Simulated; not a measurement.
**TiC: a point defect seen from the nuclei (Sn on a C site)**

How do the nuclei near a point defect see it? The defect is Sn on a C site in TiC (cell charge 0), first unrelaxed. The cell is a supercell built from an entry of the Crystallography Open Database (COD) (the entry's cell lengths or inner coordinates differ somewhat from later room-temperature determinations). Planned: a single point, then a relaxation, then r2SCAN.

The COD entry's cell or inner coordinates are ideal or old and differ from later refinements, so a difference from it is no clean test against experiment.

Method: DFT, PBE, plane-wave PAW, default files, scalar-relativistic, as far as a step names no other.

### Step 1. Starting point

The structure is cubic, space group Fm-3m (No. 225). Conventional cell: a = 12.956 Å, b = 12.956 Å, c = 12.956 Å, α = 90.00°, β = 90.00°, γ = 90.00°. Around Ti (site symmetry 3m) lie 6 C at 2.16 Å. Ti (site symmetry 4mm) has 5 C at 2.16 Å and 1 Sn at 2.16 Å as nearest neighbours. Ti (site symmetry mm2) has 6 C at 2.16 Å as nearest neighbours. Around Ti (site symmetry m-3m) lie 6 C at 2.16 Å. Sn (site symmetry m-3m) is surrounded by 6 Ti at 2.16 Å. C (site symmetry mm2) has 6 Ti at 2.16 Å as nearest neighbours. C (site symmetry 3m) is surrounded by 6 Ti at 2.16 Å. C (site symmetry 4mm) is surrounded by 6 Ti at 2.16 Å.

Coordinates:

```cif
data_structure
_symmetry_space_group_name_H-M 'P 1'
_symmetry_Int_Tables_number 1
_cell_length_a 9.1611
_cell_length_b 9.1611
_cell_length_c 9.1611
_cell_angle_alpha 60.000
_cell_angle_beta 60.000
_cell_angle_gamma 60.000
_cell_volume 543.67
loop_
_atom_site_label
_atom_site_type_symbol
_atom_site_fract_x
_atom_site_fract_y
_atom_site_fract_z
_atom_site_occupancy
Ti1 Ti 0.00000 0.00000 0.00000 1
Ti2 Ti 0.00000 0.00000 0.33333 1
Ti3 Ti 0.00000 0.00000 0.66667 1
Ti4 Ti 0.00000 0.33333 0.00000 1
Ti5 Ti 0.00000 0.33333 0.33333 1
Ti6 Ti 0.00000 0.33333 0.66667 1
Ti7 Ti 0.00000 0.66667 0.00000 1
Ti8 Ti 0.00000 0.66667 0.33333 1
Ti9 Ti 0.00000 0.66667 0.66667 1
Ti10 Ti 0.33333 0.00000 0.00000 1
Ti11 Ti 0.33333 0.00000 0.33333 1
Ti12 Ti 0.33333 0.00000 0.66667 1
Ti13 Ti 0.33333 0.33333 0.00000 1
Ti14 Ti 0.33333 0.33333 0.33333 1
Ti15 Ti 0.33333 0.33333 0.66667 1
Ti16 Ti 0.33333 0.66667 0.00000 1
Ti17 Ti 0.33333 0.66667 0.33333 1
Ti18 Ti 0.33333 0.66667 0.66667 1
Ti19 Ti 0.66667 0.00000 0.00000 1
Ti20 Ti 0.66667 0.00000 0.33333 1
Ti21 Ti 0.66667 0.00000 0.66667 1
Ti22 Ti 0.66667 0.33333 0.00000 1
Ti23 Ti 0.66667 0.33333 0.33333 1
Ti24 Ti 0.66667 0.33333 0.66667 1
Ti25 Ti 0.66667 0.66667 0.00000 1
Ti26 Ti 0.66667 0.66667 0.33333 1
Ti27 Ti 0.66667 0.66667 0.66667 1
Sn1 Sn 0.16667 0.16667 0.16667 1
C1 C 0.16667 0.16667 0.50000 1
C2 C 0.16667 0.16667 0.83333 1
C3 C 0.16667 0.50000 0.16667 1
C4 C 0.16667 0.50000 0.50000 1
C5 C 0.16667 0.50000 0.83333 1
C6 C 0.16667 0.83333 0.16667 1
C7 C 0.16667 0.83333 0.50000 1
C8 C 0.16667 0.83333 0.83333 1
C9 C 0.50000 0.16667 0.16667 1
C10 C 0.50000 0.16667 0.50000 1
C11 C 0.50000 0.16667 0.83333 1
C12 C 0.50000 0.50000 0.16667 1
C13 C 0.50000 0.50000 0.50000 1
C14 C 0.50000 0.50000 0.83333 1
C15 C 0.50000 0.83333 0.16667 1
C16 C 0.50000 0.83333 0.50000 1
C17 C 0.50000 0.83333 0.83333 1
C18 C 0.83333 0.16667 0.16667 1
C19 C 0.83333 0.16667 0.50000 1
C20 C 0.83333 0.16667 0.83333 1
C21 C 0.83333 0.50000 0.16667 1
C22 C 0.83333 0.50000 0.50000 1
C23 C 0.83333 0.50000 0.83333 1
C24 C 0.83333 0.83333 0.16667 1
C25 C 0.83333 0.83333 0.50000 1
C26 C 0.83333 0.83333 0.83333 1
```

Atom 28 of the input is the impurity.

### Step 2. First run, atoms as given

Input file input.yaml:

```yaml
crystal:
  lattice:
    - [0.0, 6.4779, 6.4779]
    - [6.4779, 0.0, 6.4779]
    - [6.4779, 6.4779, 0.0]
  atoms:
    - { symbol: Ti, position: [0.0, 0.0, 0.0] }
    - { symbol: Ti, position: [0.0, 0.0, 0.3333333333] }
    - { symbol: Ti, position: [0.0, 0.0, 0.6666666667] }
    - { symbol: Ti, position: [0.0, 0.3333333333, 0.0] }
    - { symbol: Ti, position: [0.0, 0.3333333333, 0.3333333333] }
    - { symbol: Ti, position: [0.0, 0.3333333333, 0.6666666667] }
    - { symbol: Ti, position: [0.0, 0.6666666667, 0.0] }
    - { symbol: Ti, position: [0.0, 0.6666666667, 0.3333333333] }
    - { symbol: Ti, position: [0.0, 0.6666666667, 0.6666666667] }
    - { symbol: Ti, position: [0.3333333333, 0.0, 0.0] }
    - { symbol: Ti, position: [0.3333333333, 0.0, 0.3333333333] }
    - { symbol: Ti, position: [0.3333333333, 0.0, 0.6666666667] }
    - { symbol: Ti, position: [0.3333333333, 0.3333333333, 0.0] }
    - { symbol: Ti, position: [0.3333333333, 0.3333333333, 0.3333333333] }
    - { symbol: Ti, position: [0.3333333333, 0.3333333333, 0.6666666667] }
    - { symbol: Ti, position: [0.3333333333, 0.6666666667, 0.0] }
    - { symbol: Ti, position: [0.3333333333, 0.6666666667, 0.3333333333] }
    - { symbol: Ti, position: [0.3333333333, 0.6666666667, 0.6666666667] }
    - { symbol: Ti, position: [0.6666666667, 0.0, 0.0] }
    - { symbol: Ti, position: [0.6666666667, 0.0, 0.3333333333] }
    - { symbol: Ti, position: [0.6666666667, 0.0, 0.6666666667] }
    - { symbol: Ti, position: [0.6666666667, 0.3333333333, 0.0] }
    - { symbol: Ti, position: [0.6666666667, 0.3333333333, 0.3333333333] }
    - { symbol: Ti, position: [0.6666666667, 0.3333333333, 0.6666666667] }
    - { symbol: Ti, position: [0.6666666667, 0.6666666667, 0.0] }
    - { symbol: Ti, position: [0.6666666667, 0.6666666667, 0.3333333333] }
    - { symbol: Ti, position: [0.6666666667, 0.6666666667, 0.6666666667] }
    - { symbol: Sn, position: [0.1666666667, 0.1666666667, 0.1666666667] }
    - { symbol: C, position: [0.1666666667, 0.1666666667, 0.5] }
    - { symbol: C, position: [0.1666666667, 0.1666666667, 0.8333333333] }
    - { symbol: C, position: [0.1666666667, 0.5, 0.1666666667] }
    - { symbol: C, position: [0.1666666667, 0.5, 0.5] }
    - { symbol: C, position: [0.1666666667, 0.5, 0.8333333333] }
    - { symbol: C, position: [0.1666666667, 0.8333333333, 0.1666666667] }
    - { symbol: C, position: [0.1666666667, 0.8333333333, 0.5] }
    - { symbol: C, position: [0.1666666667, 0.8333333333, 0.8333333333] }
    - { symbol: C, position: [0.5, 0.1666666667, 0.1666666667] }
    - { symbol: C, position: [0.5, 0.1666666667, 0.5] }
    - { symbol: C, position: [0.5, 0.1666666667, 0.8333333333] }
    - { symbol: C, position: [0.5, 0.5, 0.1666666667] }
    - { symbol: C, position: [0.5, 0.5, 0.5] }
    - { symbol: C, position: [0.5, 0.5, 0.8333333333] }
    - { symbol: C, position: [0.5, 0.8333333333, 0.1666666667] }
    - { symbol: C, position: [0.5, 0.8333333333, 0.5] }
    - { symbol: C, position: [0.5, 0.8333333333, 0.8333333333] }
    - { symbol: C, position: [0.8333333333, 0.1666666667, 0.1666666667] }
    - { symbol: C, position: [0.8333333333, 0.1666666667, 0.5] }
    - { symbol: C, position: [0.8333333333, 0.1666666667, 0.8333333333] }
    - { symbol: C, position: [0.8333333333, 0.5, 0.1666666667] }
    - { symbol: C, position: [0.8333333333, 0.5, 0.5] }
    - { symbol: C, position: [0.8333333333, 0.5, 0.8333333333] }
    - { symbol: C, position: [0.8333333333, 0.8333333333, 0.1666666667] }
    - { symbol: C, position: [0.8333333333, 0.8333333333, 0.5] }
    - { symbol: C, position: [0.8333333333, 0.8333333333, 0.8333333333] }
kpoints:
  mp_grid: { grid: [3, 3, 3] }
scf:
  occupations: { method: fermi_dirac, width: 0.01 }
hamiltonian:
  xc: pbe
  pseudopotentials: { kind: paw }
output:
  forces: true
  stress: true
  populations: true
  efg:
    quadrupole_moments_barn: { Ti: 0.247, Sn: -0.132 }
    contact_densities: true
  write_density: true
  write_potential: true
  elf: true
  volumetric_format: npy
```

The run is started by

```sh
$ dft run input.yaml --threads 1 --pin off --max-ram 3072MiB --backend cpu --events-out ev --progress --plain --runs-dir out
```

Output:

```text
Warning: RAYON_NUM_THREADS=1 ignored (pool sized by the plan → 1); use --threads N
Sn: output.efg is read without spin–orbit coupling, which moves field gradients at and beside such atoms by some per cent and up to a factor of two; PAW files take it under magnetization.noncollinear and magnetization.spin_orbit
Engine: dft, aarch64-unknown-linux-gnu
Pseudopotentials: kind: paw
Pseudopotential: Ti, paw, valence charge 12, recommended cutoff 420 eV (normal), Ti.paw
Pseudopotential: Sn, paw, valence charge 14, recommended cutoff 420 eV (normal), Sn.paw
Pseudopotential: C, paw, valence charge 4, recommended cutoff 420 eV (normal), C.paw
Functional definition: PBE
  parameter kappa = 0.804
  parameter beta = 0.06672455060314922
  exchange = pbe_x(kappa = kappa, mu = beta*pi^2/3)
  correlation = pbe_c(beta = beta)
Crystal: 54 atoms, lattice volume = 543.667 Å³
Basis set: ecut = 420 eV, 10777 PW (Γ), exchange–correlation on 128×128×128 points (8 copies of the dense FFT grid, shifted against one another)
Bands: 275, of which v1, the nominal top of the filled ones, is band 221 counted from 1 (220 counted from 0)
Symmetry: 48 space group operations
Space group: Fm-3m (ITA 225), of the structure as read, at distance tolerance 8.2e-5 Å
k-points: 4 of 27
Non-local potential: Ti, projectors of the file, l = 0: 3, l = 1: 2, l = 2: 3, l = 3: 1
Non-local potential: Sn, projectors of the file, l = 0: 2, l = 1: 2, l = 2: 2, l = 3: 2
Non-local potential: C, projectors of the file, l = 0: 2, l = 1: 2, l = 2: 1
PAW form: soft (Blöchl's): semilocal exchange-correlation on the pseudo side does not see the compensation charge
PAW one-centre angular grid: Ti, 590 points (default); XC on 64 Gauss nodes
PAW one-centre angular grid: Sn, 590 points (default); XC on 64 Gauss nodes
PAW one-centre angular grid: C, 110 points (default); XC on 64 Gauss nodes
Initial density: superposition of atomic densities (neutral atoms: chi_scale 0, normalization atom), corrected by the library's trained network
Initial wavefunctions: pseudopotential atomic-orbital guess
Functional: x = pbe(κ = 0.804, μ = 0.2195149727645171), c = pbe(β = 0.06672455060314922)
SCF iter   1: F=—  HF=-80070.046346 eV  |F-HF|=—  |Δ(HF+E_count)|=         —  Δρ=5.83e-3  dr2=2.22e-1  ethr=1.77e-3  ⟨swp⟩=5.0  Hψ=4010  notcnv=0  defer=53
preconditioner: auto → Resta (q_TF=auto, 2.636 Å⁻¹)  ε∞=11.0  [insulator: Δε(μ)=0.123 eV  Ē_g=7.558 eV  σ=0.010 eV  W_gap=0.75  n_scr=168 (ndim 8)  ℏωp=23.9 eV  f_vac=0.000  D(μ)=16.89/eV (n_scr^D=112)  ε∞_Penn≈11.0]
SCF iter   2: F=—  HF=-80070.018827 eV  |F-HF|=—  |Δ(HF+E_count)|=   2.75e-2  Δρ=2.60e-3  dr2=4.14e-2  ethr=5.02e-5  ⟨swp⟩=2.2  Hψ=1546  notcnv=0  defer=184
SCF iter   3: F=—  HF=-80070.014674 eV  |F-HF|=—  |Δ(HF+E_count)|=   4.15e-3  Δρ=6.43e-4  dr2=2.02e-3  ethr=9.37e-6  ⟨swp⟩=2.0  Hψ=1267  notcnv=0  defer=184
[... 1 line left out ...]
SCF iter   5: F=—  HF=-80070.014550 eV  |F-HF|=—  |Δ(HF+E_count)|=   2.45e-5  Δρ=3.85e-5  dr2=6.48e-6  ethr=2.75e-8  ⟨swp⟩=2.0  Hψ=1326  notcnv=0  defer=184
SCF iter   6: F=—  HF=-80070.013427 eV  |F-HF|=—  |Δ(HF+E_count)|=   1.12e-3  Δρ=7.51e-6  dr2=2.73e-7  ethr=1.47e-9  ⟨swp⟩=2.0  Hψ=1371  notcnv=0  defer=184
SCF iter   7: F=-80070.013427 eV  HF=-80070.013427 eV  |F-HF|=2.88e-9  |Δ(HF+E_count)|=   3.89e-8  Δρ=1.47e-6  dr2=8.59e-9  ethr=2.26e-11  ⟨swp⟩=15.0  Hψ=7443  notcnv=0
SCF 1 converged in 7 iterations: F = -80070.013427 eV  dr2 = 8.59e-9
SCF converged after 7 iterations
Free energy (F): -80070.013427 eV
Harris-Foulkes:  -80070.013427 eV  (|F-HF|=2.88e-9)
Internal energy: -80070.007428 eV  (E = F + TS)
E sigma→0 (E₀):  -80070.010427 eV
Entropy (-TS):   -0.005999 eV (-0.111 meV/atom)
Fermi energy:    15.331347 eV
--- Per-component energies (eV) ---
[... 14 lines left out ...]
--- Forces (eV/Å), atoms counted from 1 ---
  atom   1  Ti    -0.02736580    -0.02736580    -0.02736580
  atom   2  Ti    -0.00000000     0.00000000   -10.35324989
  atom   3  Ti     0.02736580     0.02736580    -0.02736580
[... 60 lines left out ...]
            electrostatic potential = -2533.895488 V   contact ρ = 56786.406851 e/Å³
  atom  26  Ti V_zz =    -0.083883   η = 0.7938   by run symmetry: allowed   C_q = -0.5010 MHz
            electrostatic potential = -2533.895488 V   contact ρ = 56786.406851 e/Å³
  atom  27  Ti V_zz =    -0.000000   η = 0.0000   by run symmetry: forbidden   C_q = -0.0000 MHz
            electrostatic potential = -2533.879605 V   contact ρ = 56786.386309 e/Å³
  atom  28  Sn V_zz =    +0.000000   η = 0.0000   by run symmetry: forbidden   C_q = -0.0000 MHz
            electrostatic potential = -8177.681903 V   contact ρ = 1236449.471480 e/Å³
  atom  29  C  V_zz =    +0.270356   η = 0.1631   by run symmetry: allowed
            electrostatic potential = -423.029876 V   contact ρ = 869.908634 e/Å³
  atom  30  C  V_zz =    +0.270356   η = 0.1631   by run symmetry: allowed
            electrostatic potential = -423.029876 V   contact ρ = 869.908634 e/Å³
  atom  31  C  V_zz =    +0.270356   η = 0.1631   by run symmetry: allowed
            electrostatic potential = -423.029876 V   contact ρ = 869.908634 e/Å³
  atom  32  C  V_zz =    -0.001925   η = 0.0000   by run symmetry: allowed
            electrostatic potential = -423.107525 V   contact ρ = 869.884406 e/Å³
  atom  33  C  V_zz =    +0.270356   η = 0.1631   by run symmetry: allowed
            electrostatic potential = -423.029876 V   contact ρ = 869.908634 e/Å³
  atom  34  C  V_zz =    +0.270356   η = 0.1631   by run symmetry: allowed
            electrostatic potential = -423.029876 V   contact ρ = 869.908634 e/Å³
  atom  35  C  V_zz =    +0.270356   η = 0.1631   by run symmetry: allowed
            electrostatic potential = -423.029876 V   contact ρ = 869.908634 e/Å³
  atom  36  C  V_zz =    -0.001925   η = 0.0000   by run symmetry: allowed
            electrostatic potential = -423.107525 V   contact ρ = 869.884406 e/Å³
  atom  37  C  V_zz =    +0.270356   η = 0.1631   by run symmetry: allowed
            electrostatic potential = -423.029876 V   contact ρ = 869.908634 e/Å³
  atom  38  C  V_zz =    -0.001925   η = 0.0000   by run symmetry: allowed
            electrostatic potential = -423.107525 V   contact ρ = 869.884406 e/Å³
  atom  39  C  V_zz =    +0.270356   η = 0.1631   by run symmetry: allowed
            electrostatic potential = -423.029876 V   contact ρ = 869.908634 e/Å³
  atom  40  C  V_zz =    -0.001925   η = 0.0000   by run symmetry: allowed
            electrostatic potential = -423.107525 V   contact ρ = 869.884406 e/Å³
  atom  41  C  V_zz =    -0.001925   η = 0.0000   by run symmetry: allowed
            electrostatic potential = -423.107525 V   contact ρ = 869.884406 e/Å³
  atom  42  C  V_zz =    +0.198451   η = 0.0000   by run symmetry: allowed
            electrostatic potential = -423.024307 V   contact ρ = 869.984170 e/Å³
  atom  43  C  V_zz =    +0.270356   η = 0.1631   by run symmetry: allowed
            electrostatic potential = -423.029876 V   contact ρ = 869.908634 e/Å³
  atom  44  C  V_zz =    +0.198451   η = 0.0000   by run symmetry: allowed
            electrostatic potential = -423.024307 V   contact ρ = 869.984170 e/Å³
  atom  45  C  V_zz =    +0.198451   η = 0.0000   by run symmetry: allowed
            electrostatic potential = -423.024307 V   contact ρ = 869.984170 e/Å³
  atom  46  C  V_zz =    +0.270356   η = 0.1631   by run symmetry: allowed
            electrostatic potential = -423.029876 V   contact ρ = 869.908634 e/Å³
  atom  47  C  V_zz =    +0.270356   η = 0.1631   by run symmetry: allowed
            electrostatic potential = -423.029876 V   contact ρ = 869.908634 e/Å³
  atom  48  C  V_zz =    -0.001925   η = 0.0000   by run symmetry: allowed
            electrostatic potential = -423.107525 V   contact ρ = 869.884406 e/Å³
  atom  49  C  V_zz =    +0.270356   η = 0.1631   by run symmetry: allowed
            electrostatic potential = -423.029876 V   contact ρ = 869.908634 e/Å³
  atom  50  C  V_zz =    +0.198451   η = 0.0000   by run symmetry: allowed
            electrostatic potential = -423.024307 V   contact ρ = 869.984170 e/Å³
  atom  51  C  V_zz =    +0.198451   η = 0.0000   by run symmetry: allowed
            electrostatic potential = -423.024307 V   contact ρ = 869.984170 e/Å³
  atom  52  C  V_zz =    -0.001925   η = 0.0000   by run symmetry: allowed
            electrostatic potential = -423.107525 V   contact ρ = 869.884406 e/Å³
  atom  53  C  V_zz =    +0.198451   η = 0.0000   by run symmetry: allowed
            electrostatic potential = -423.024307 V   contact ρ = 869.984170 e/Å³
  atom  54  C  V_zz =    -0.001925   η = 0.0000   by run symmetry: allowed
            electrostatic potential = -423.107525 V   contact ρ = 869.884406 e/Å³
--- Band table (eV) ---
[... 4 lines left out ...]
--- Löwdin populations: 54 sites ---
  site symbol       q [e]
[... 54 lines left out ...]
  spilling = 0.003080 (of n_electrons = 442.000000)
```

It took 2 min on 1 thread of Arm Neoverse V1, shared host; peak memory 1.4 GiB.

State: no gap over 0.1 eV on the mesh, largest force 10.353 eV/Å, pressure 14.7 GPa.

The printed gradients, by site:

```
site              atoms  distance from the defect (Å)  V_zz (10²¹ V/m²)     η      C_Q (MHz)
  Sn                 28                          0.00              0.00     –              –
 Ti2     2, 4, 5, 10, …                          2.16              0.58  0.00    3.46 (⁴⁹Ti)
 C29  29, 30, 31, 33, …                          3.05              0.27  0.16              –
 Ti1     1, 3, 7, 14, …                          3.74              0.21  0.00    1.23 (⁴⁹Ti)
 C42  42, 44, 45, 50, …                          4.32              0.20  0.00              –
 Ti6     6, 8, 9, 12, …                          4.83            -0.084  0.79  -0.501 (⁴⁹Ti)
 C32  32, 36, 38, 40, …                          5.29             <0.01     –              –
Ti27                 27                          6.48              0.00     –       0 (⁴⁹Ti)
```

V_zz is the principal component of the electric field gradient with the largest magnitude, η = (V_xx − V_yy)/V_zz and C_Q = eQV_zz/h. Q values from Pyykkö, Mol. Phys. 116, 1328 (2018). A dash under C_Q marks elements without a common quadrupolar isotope.

Direction of the V_zz axis (Cartesian unit vector):

| site | atom | x | y | z |
| --- | --- | --- | --- | --- |
| Ti1 | 1 | 0.58 | 0.58 | 0.58 |
| Ti2 | 2 | 0.00 | 0.00 | 1.00 |
| Ti6 | 6 | 0.71 | -0.71 | 0.00 |
| C29 | 29 | 0.71 | 0.71 | 0.00 |
| C42 | 42 | 0.00 | 0.00 | 1.00 |

Density in a lattice plane of the grid's cell (edges 9.16 and 9.16 Å, at 0.167 of the third edge), which holds Sn and C.

Ten even steps from '0' (0.18 e/Å³) to '9' (13.63 e/Å³):
```
000000000000000000000000
000000000000000000000000
000110000001100000011000
000011000000110000001100
000000000000000000000000
000000000000000000000000
000000000000000000000000
000000000000000000000000
000000000000000000000000
000111000001110000011100
000000000000000000000000
000000000000000000000000
000000000000000000000000
000000000000000000000000
001110000000000000000000
001672000001100000011000
000496100000110000001100
000023100000000000000000
000000000000000000000000
000000000000000000000000
```
Columns run along the first of these edges and rows up along the second, over one cell in 24 and 20 even steps from the bottom left corner. Atoms in the plane (fractional): Sn at (0.17, 0.17), C at (0.17, 0.50), C at (0.17, 0.83), C at (0.50, 0.17), C at (0.50, 0.50), C at (0.50, 0.83), C at (0.83, 0.17), C at (0.83, 0.50), C at (0.83, 0.83).

ELF in the same plane.

Ten even steps from '0' (0.00) to '9' (0.79):
```
268874213688731126887311
389899413798995138999951
279517942795189537951795
238945973389459733894597
213799973138999731379998
211256752112567521125775
234432112444321124443211
279985213799951137999511
289779723897797238977972
269506962696069626960696
226977983279779832797797
312589972115999721258997
433344432112345421123444
455554212577521125765212
453234423799973137999732
452001454795498337954984
454000254597159735971597
335421344249999831599997
212554454213788621137886
222344444322223222222232
```
Columns run along the first of these edges and rows up along the second, over one cell in 24 and 20 even steps from the bottom left corner. Atoms in the plane (fractional): Sn at (0.17, 0.17), C at (0.17, 0.50), C at (0.17, 0.83), C at (0.50, 0.17), C at (0.50, 0.50), C at (0.50, 0.83), C at (0.83, 0.17), C at (0.83, 0.50), C at (0.83, 0.83).

Both are smooth fields of the valence electrons: close to the nuclei they are not physical.

Maxima of ELF outside the ion cores: 0.81 in the shell around C, 0.8 Å from C; 0.51 beside Sn, off the lines to its neighbours, 1.3 Å from Sn.

(Continued in part 2 of 3.)
